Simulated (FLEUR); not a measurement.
# MnAu (P4/mmm) in FLEUR: further runs

The runs below take MnAu through band structure, equation of state, with LDA.

Everything below comes from runs of FLEUR MaX-R8.1 (later development tree). Logs are shortened: lines on timing, memory, paths and dates and some standing lists are left out, and cuts for length are marked.

## Step 1: The crystal as given

It takes space group P4/mmm (No. 123, tetragonal). Conventional cell: a = 3.189 Å, b = 3.189 Å, c = 3.310 Å, α = 90.00°, β = 90.00°, γ = 90.00°. Au (site symmetry 4/mmm) is surrounded by 8 Mn at 2.80 Å and 4 Au at 3.19 Å. Mn (site symmetry 4/mmm) is surrounded by 8 Au at 2.80 Å and 4 Mn at 3.19 Å.

The cell comes from a database or a generator and needn't be the stable form of this composition.

## Step 2: Band structure, LDA, collinear spin, ferromagnetic start

inp.xml reads:

```xml
<?xml version="1.0" encoding="UTF-8" standalone="no"?>
<fleurInput fleurInputVersion="0.39">
   <comment>
      MnAu                                                                                                
   </comment>
   <calculationSetup>
      <cutoffs Kmax="4.1" Gmax="12.7" GmaxXC="12.7" numbands="0"/>
      <scfLoop itmax="60" minDistance="0.00001" maxIterBroyd="15" imix="Anderson" alpha="0.05" precondParam="0.0" spinf="2.0" sdNocoIR="T"/>
      <coreElectrons ctail="T" frcor="F" kcrel="0" coretail_lmax="0"/>
      <xcFunctional name="vwn" relativisticCorrections="F"/>
      <magnetism jspins="2"/>
      <soc l_soc="F" theta="0.0" phi="0.0" spav="F"/>
      <expertModes spex="0" secvar="F"/>
      <geometryOptimization l_f="F" forcealpha="1.0" forcemix="BFGS" epsdisp="0.00001" epsforce="0.00001"/>
      <ldaU l_linMix="F" mixParam="0.05" spinf="1.0"/>
   </calculationSetup>
   <cell>
      <bzIntegration valenceElectrons="34.0" mode="hist" fermiSmearingEnergy="0.00183747">
         <kPointListSelection listName="default-1"/>
         <!-- k-points included here -->
         <xi:include xmlns:xi="http://www.w3.org/2001/XInclude" href="kpts.xml"> </xi:include>
      </bzIntegration>
      <!-- symmetry operations included here -->
      <xi:include xmlns:xi="http://www.w3.org/2001/XInclude" href="sym.xml"> </xi:include>
      <bulkLattice scale="1.0">
[... 30 lines left out ...]
            <stateOccupation state="(3d5/2)" spinUp="3.0" spinDown="0.0"/>
         </electronConfig>
         <energyParameters s="4" p="4" d="3" f="4"/>
         <lo type="SCLO" l="0" n="3" eDeriv="0"/>
         <lo type="SCLO" l="1" n="3" eDeriv="0"/>
         <lo type="SCLO" l="1" n="3" eDeriv="1"/>
         <lo type="SCLO" l="2" n="3" eDeriv="2"/>
         <lo type="SCLO" l="3" n="4" eDeriv="2"/>
      </species>
   </atomSpecies>
   <atomGroups>
      <atomGroup species="Gold (Au)">
         <relPos label="                   1">.0000000000 .0000000000 .0000000000</relPos>
         <force calculate="T" relaxXYZ="TTT"/>
      </atomGroup>
      <atomGroup species="Manganese 4.001">
         <relPos label="                   2">1.000/2.000 1.000/2.000 1.000/2.000</relPos>
         <force calculate="T" relaxXYZ="TTT"/>
      </atomGroup>
   </atomGroups>
   <output dos="F" band="F" slice="F">
      <checks vchk="F" cdinf="F"/>
      <bandDOS minEnergy="-.5*Htr" maxEnergy="0.5*Htr" sigma="0.015" storeEVData="T"/>
      <vacuumDOS vacdos="F" integ="F" star="F" nstars="0" locx1="0.0" locy1="0.0" locx2="0.0" locy2="0.0" nstm="0" tworkf="0.0"/>
      <unfoldingBand unfoldBand="F" supercellX="1" supercellY="1" supercellZ="1"/>
      <plotting iplot="0" polar="F">
         <plot TwoD="T" vec1="  1.0  0.0  0.0" vec2="  0.0  1.0  0.0" vec3="  0.0  0.0  1.0" zero="  0.0  0.0  0.0" file="plot"/>
      </plotting>
      <chargeDensitySlicing numkpt="0" minEigenval="0.0" maxEigenval="0.0" nnne="0" pallst="F"/>
      <specialOutput eonly="F"/>
      <moessbauerParams electricFieldGradient="T" isomerShift="T" coreHyperfine="T" valenceHyperfine="T"/>
      <magneticCircularDichroism mcd="F" energyLo="-10.0" energyUp="0.0"/>
   </output>
  <!-- We include the file relax.xml here to enable relaxations (see documentation) -->
  <xi:include xmlns:xi="http://www.w3.org/2001/XInclude" href="relax.xml"> <xi:fallback/> </xi:include>
</fleurInput>
```

crystal.txt reads:

```
MnAu
&input cartesian=F /
3.1887250000  0.0000000000  0.0000000000
0.0000000000  3.1887250000  0.0000000000
0.0000000000  0.0000000000  3.3098630000
1.8897261246
1.0 1.0 1.0

2
79 0.0000000000  0.0000000000  0.0000000000
25 0.5000000000  0.5000000000  0.5000000000 : 4.001

&kpt div1=8 div2=8 div3=8 gamma=T /
```

inp.xml (bands) reads:

```
<?xml version="1.0" encoding="UTF-8" standalone="no"?>
<fleurInput fleurInputVersion="0.39">
   <comment>
      MnAu                                                                                                
   </comment>
   <calculationSetup>
      <cutoffs Kmax="4.1" Gmax="12.7" GmaxXC="12.7" numbands="0"/>
      <scfLoop itmax="60" minDistance="0.00001" maxIterBroyd="15" imix="Anderson" alpha="0.05" precondParam="0.0" spinf="2.0" sdNocoIR="T"/>
      <coreElectrons ctail="T" frcor="F" kcrel="0" coretail_lmax="0"/>
      <xcFunctional name="vwn" relativisticCorrections="F"/>
      <magnetism jspins="2"/>
      <soc l_soc="F" theta="0.0" phi="0.0" spav="F"/>
      <expertModes spex="0" secvar="F"/>
      <geometryOptimization l_f="F" forcealpha="1.0" forcemix="BFGS" epsdisp="0.00001" epsforce="0.00001"/>
      <ldaU l_linMix="F" mixParam="0.05" spinf="1.0"/>
   </calculationSetup>
   <cell>
      <bzIntegration valenceElectrons="34.0" mode="hist" fermiSmearingEnergy="0.00183747">
         <kPointListSelection listName="path-1"/>
         <!-- k-points included here -->
         <xi:include xmlns:xi="http://www.w3.org/2001/XInclude" href="kpts.xml"> </xi:include>
      </bzIntegration>
      <!-- symmetry operations included here -->
      <xi:include xmlns:xi="http://www.w3.org/2001/XInclude" href="sym.xml"> </xi:include>
      <bulkLattice scale="1.0">
[... 31 lines left out ...]
         </electronConfig>
         <energyParameters s="4" p="4" d="3" f="4"/>
         <lo type="SCLO" l="0" n="3" eDeriv="0"/>
         <lo type="SCLO" l="1" n="3" eDeriv="0"/>
         <lo type="SCLO" l="1" n="3" eDeriv="1"/>
         <lo type="SCLO" l="2" n="3" eDeriv="2"/>
         <lo type="SCLO" l="3" n="4" eDeriv="2"/>
      </species>
   </atomSpecies>
   <atomGroups>
      <atomGroup species="Gold (Au)">
         <relPos label="                   1">.0000000000 .0000000000 .0000000000</relPos>
         <force calculate="T" relaxXYZ="TTT"/>
      </atomGroup>
      <atomGroup species="Manganese 4.001">
         <relPos label="                   2">1.000/2.000 1.000/2.000 1.000/2.000</relPos>
         <force calculate="T" relaxXYZ="TTT"/>
      </atomGroup>
   </atomGroups>
   <output dos="F" band="T" slice="F">
      <checks vchk="F" cdinf="F"/>
      <bandDOS minEnergy="-.5*Htr" maxEnergy="0.5*Htr" sigma="0.015" storeEVData="T"/>
      <vacuumDOS vacdos="F" integ="F" star="F" nstars="0" locx1="0.0" locy1="0.0" locx2="0.0" locy2="0.0" nstm="0" tworkf="0.0"/>
      <unfoldingBand unfoldBand="F" supercellX="1" supercellY="1" supercellZ="1"/>
      <plotting iplot="0" polar="F">
         <plot TwoD="T" vec1="  1.0  0.0  0.0" vec2="  0.0  1.0  0.0" vec3="  0.0  0.0  1.0" zero="  0.0  0.0  0.0" file="plot"/>
      </plotting>
      <chargeDensitySlicing numkpt="0" minEigenval="0.0" maxEigenval="0.0" nnne="0" pallst="F"/>
      <specialOutput eonly="F"/>
      <moessbauerParams electricFieldGradient="T" isomerShift="T" coreHyperfine="T" valenceHyperfine="T"/>
      <magneticCircularDichroism mcd="F" energyLo="-10.0" energyUp="0.0"/>
   </output>
  <!-- We include the file relax.xml here to enable relaxations (see documentation) -->
  <xi:include xmlns:xi="http://www.w3.org/2001/XInclude" href="relax.xml"> <xi:fallback/> </xi:include>
</fleurInput>
```

Potentials or basis: all-electron, FLAPW.

Launch:

```
$ inpgen -f crystal.txt -profile fastHighL
$ # inp.xml edited to the form shown
$ fleur_MPI
$ fleur_MPI   # second run, on inp.xml (bands)
```

Log:

```text
Welcome to FLEUR        (www.flapw.de)
      MaX-Release 8.1          (www.max-centre.eu)

 ========== k-point set info ==========
 Selected k-point list: default-1
 k-point list type: mesh
 8 x 8 x 8
 Number of k points: 75

 ------------Calculation Setup---------------------------
 Number of MPI-tasks      :            1
 Number of PE/node        :            1
 Number of OMP-threads    :            1
 Most efficient MPI parallelization for:
           1           3           5          15          25          75
 Additional eigenvalue parallelization possible
 Number of basis functions:          354
 Approximate size of matrices (H+S) per k-point:         0.002 GB
 --------------------------------------------------------
 Iteration:     1   Distance:      21.58284217 me/bohr^3
 Iteration:     2   Distance:      14.57794087 me/bohr^3
 Iteration:     3   Distance:       8.19403028 me/bohr^3
 Iteration:     4   Distance:       6.31752467 me/bohr^3
 Iteration:     5   Distance:       3.73208566 me/bohr^3
 Iteration:     6   Distance:       3.60201755 me/bohr^3
 Iteration:     7   Distance:       1.22451313 me/bohr^3
 Iteration:     8   Distance:       1.54785979 me/bohr^3
 Iteration:     9   Distance:       0.22982540 me/bohr^3
 Iteration:    10   Distance:       0.22354894 me/bohr^3
 Iteration:    11   Distance:       0.06569240 me/bohr^3
 Iteration:    12   Distance:       0.01928607 me/bohr^3
 Iteration:    13   Distance:       0.01565358 me/bohr^3
 Iteration:    14   Distance:       0.00431614 me/bohr^3
 Iteration:    15   Distance:       0.00330975 me/bohr^3
 Iteration:    16   Distance:       0.00315456 me/bohr^3
 Iteration:    17   Distance:       0.00132916 me/bohr^3
 Iteration:    18   Distance:       0.00054220 me/bohr^3
 Iteration:    19   Distance:       0.00018779 me/bohr^3
 Iteration:    20   Distance:       0.00005591 me/bohr^3
 Iteration:    21   Distance:       0.00004912 me/bohr^3
 Iteration:    22   Distance:       0.00001473 me/bohr^3
 Iteration:    23   Distance:       0.00000314 me/bohr^3

 ********************************************************************
 Run finished successfully
 Stop message:
   all done
 ********************************************************************
```

Run time: 2.4 min. Hardware: 1 thread of Arm Neoverse V2, shared host; peak memory 0.09 GiB.

What came out:

| Quantity | Value |
| --- | --- |
| Free energy | -549506.1525 eV |
| Band gap along the path | none (metal or under the smearing width) |
| Net moment | 4.03 μB per cell |
| Site moments | Au +0.08; Mn +3.86 μB |
| Valence electrons inside the program's atomic spheres | Au 17.30; Mn 13.73 (radii Au 2.45, Mn 2.45 bohr) |

Levels at the corners of the path, in eV from the Fermi level:
Spin up:
| point | band 17 | band 18 | band 19 | band 20 | band 21 | band 22 | band 23 | band 24 |
| --- | --- | --- | --- | --- | --- | --- | --- | --- |
| Γ | -1.42 | -1.39 | -1.39 | 5.34 | 6.43 | 6.43 | 10.98 | 13.08 |
| X | -2.51 | -2.06 | -2.04 | -1.07 | 11.31 | 11.90 | 12.30 | 12.46 |
| M | -1.16 | -1.16 | -0.74 | -0.74 | 2.52 | 5.18 | 12.30 | 12.30 |
| Γ | -1.42 | -1.39 | -1.39 | 5.34 | 6.43 | 6.43 | 10.98 | 13.08 |
| Z | -2.50 | -2.49 | -2.00 | -1.36 | 11.97 | 11.97 | 12.31 | 13.09 |
| R | -1.20 | -1.19 | -0.96 | -0.96 | 2.24 | 4.82 | 12.89 | 12.92 |
| A | -1.79 | -1.69 | 2.94 | 5.33 | 5.33 | 5.33 | 5.56 | 6.75 |
| Z | -2.50 | -2.49 | -2.00 | -1.36 | 11.97 | 11.97 | 12.31 | 13.09 |
| X | -2.51 | -2.06 | -2.04 | -1.07 | 11.31 | 11.90 | 12.30 | 12.46 |
| R | -1.20 | -1.19 | -0.96 | -0.96 | 2.24 | 4.82 | 12.89 | 12.92 |
| M | -1.16 | -1.16 | -0.74 | -0.74 | 2.52 | 5.18 | 12.30 | 12.30 |
| A | -1.79 | -1.69 | 2.94 | 5.33 | 5.33 | 5.33 | 5.56 | 6.75 |
Spin down:
```csv
point,band 14,band 15,band 16,band 17,band 18,band 19
Γ,-3.79,0.59,0.75,1.72,1.72,1.73
X,-3.65,-1.93,-0.11,0.36,0.56,1.29
M,-1.30,-0.29,-0.29,1.13,1.76,1.76
Γ,-3.79,0.59,0.75,1.72,1.72,1.73
Z,-3.57,-2.38,-0.18,0.58,0.58,1.36
R,-1.58,-0.53,-0.50,0.90,1.74,1.78
A,-1.26,-1.19,-1.19,1.91,2.01,2.98
Z,-3.57,-2.38,-0.18,0.58,0.58,1.36
X,-3.65,-1.93,-0.11,0.36,0.56,1.29
R,-1.58,-0.53,-0.50,0.90,1.74,1.78
M,-1.30,-0.29,-0.29,1.13,1.76,1.76
A,-1.26,-1.19,-1.19,1.91,2.01,2.98
```

Core levels (eV from the Fermi level):
```
atom                                                                                                                                                                                                                                     levels
1 Au  1s1/2 -80590.5, 2s1/2 -14207.7, 2p1/2 -13626.8, 2p3/2 -11792.8, 3s1/2 -3351.1, 3p1/2 -3089.7, 3p3/2 -2685.0, 4s1/2 -725.0, 3d3/2 -2250.1, 3d5/2 -2163.1, 4p1/2 -613.6, 4p3/2 -516.3, 4d3/2 -333.8, 4d5/2 -315.7, 4f5/2 -81.3, 4f7/2 -77.5
2 Mn                                                                                                                                                                                    1s1/2 -6406.6, 2s1/2 -735.9, 2p1/2 -630.2, 2p3/2 -619.9
```

Caveat: spin-orbit coupling is left out, which moves the levels of the heavy elements.

[end of part 1 of 2]
